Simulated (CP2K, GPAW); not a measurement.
## Nb3Sn: equilibrium volume by level of theory

```cif
data_structure
_symmetry_space_group_name_H-M 'Pm-3n'
_symmetry_Int_Tables_number 223
_cell_length_a 5.2821
_cell_length_b 5.2821
_cell_length_c 5.2821
_cell_angle_alpha 90.000
_cell_angle_beta 90.000
_cell_angle_gamma 90.000
_cell_volume 147.37
loop_
_atom_site_label
_atom_site_type_symbol
_atom_site_symmetry_multiplicity
_atom_site_Wyckoff_symbol
_atom_site_fract_x
_atom_site_fract_y
_atom_site_fract_z
_atom_site_occupancy
Sn1 Sn 2 a 0.50000 0.50000 0.50000 1
Nb1 Nb 6 c 0.00000 0.50000 0.25000 1
```

```tsv
rung	level	program and potentials	cutoff (eV)	k mesh	smearing	core time	chip	equilibrium volume (Å³/atom)	notes
LDA	LDA	GPAW, the program's PAW data sets (release 1.2.1) made for this functional	600	4 × 4 × 4	fermi-dirac 0.05	13 min	Arm Neoverse V1	17.65	-
GGA	PBE	GPAW, GPAW PAW data sets (gpaw-data 1.2.1)	600	4 × 4 × 4	fermi-dirac 0.05	13 min	Arm Neoverse V1	18.70	-
GGA	PBE	CP2K, POTENTIAL_UZH Sn GTH-PBE-q4, Nb GTH-PBE-q13; TZVP-MOLOPT-PBE-GTH basis	-	5 × 5 × 5	fermi-dirac 0.05	-	Arm Neoverse V2	19.06	atomic basis
GGA	PBEsol	CP2K, POTENTIAL_UZH Sn GTH-PBE-q4, Nb GTH-PBE-q13; TZVP-MOLOPT-PBE-GTH basis	-	5 × 5 × 5	fermi-dirac 0.05	-	Arm Neoverse V2	18.61	atomic basis; potentials made for PBE
```

Times are single runs on shared hosts, so they are rough; meshes, cutoffs and the tasks' sizes weigh on the time. Task: equation of state. All rows: no spin polarisation. Smearing widths are in eV. For a metal such meshes aren't converged. Meshes differ between rows, which moves values too. Meshes are those of the run's cell of 8 atoms unless a note names another. The cell shown, of 18.42 Å³ an atom, is the runs' start and not the measured value. Misses use the values as printed. Runs on faulty files, with rough fits or with known faults for this quantity aren't shown. No row holds spin-orbit coupling.

Measured: 18.54 Å³/atom at 300 K (arxiv:cond-mat/0403590).

Q: Which of the timed runs without a coarse mesh or an atomic basis is the cheapest that comes within 1.5 % of the measured equilibrium volume?

A: PBE (GPAW, GPAW PAW data sets (gpaw-data 1.2.1)): 18.70 Å³/atom in 13 min. One crystal doesn't make the level reliable, since errors can cancel. The runs are for a static lattice, while measurements hold temperature and zero-point motion.

The functional shifts the volume in the expected direction: LDA gives 17.65 Å³/atom, well below the measured 18.54, while PBE in the same program gives 18.70. LDA overbinds the Nb 4d network, including the short Nb-Nb contacts along the A15 chains. PBE's gradient correction favours more inhomogeneous densities, which weakens the bonds and expands the lattice. PBEsol has a weaker gradient dependence for exchange, suited to slowly varying densities, and so contracts the cell relative to PBE within CP2K.

The closeness of PBEsol's 18.61 to experiment doesn't establish it as the better functional here. The two PBE volumes, 18.70 and 19.06, differ by nearly as much as PBE and PBEsol do within CP2K, probably through the combined effect of potentials, basis and sampling. Applied to the GPAW result, the same contraction would put PBEsol below the measured volume. A good cubic volume also doesn't show that the functional captures the low-temperature tetragonal distortion, which depends on fine structure in the d bands near the Fermi level.
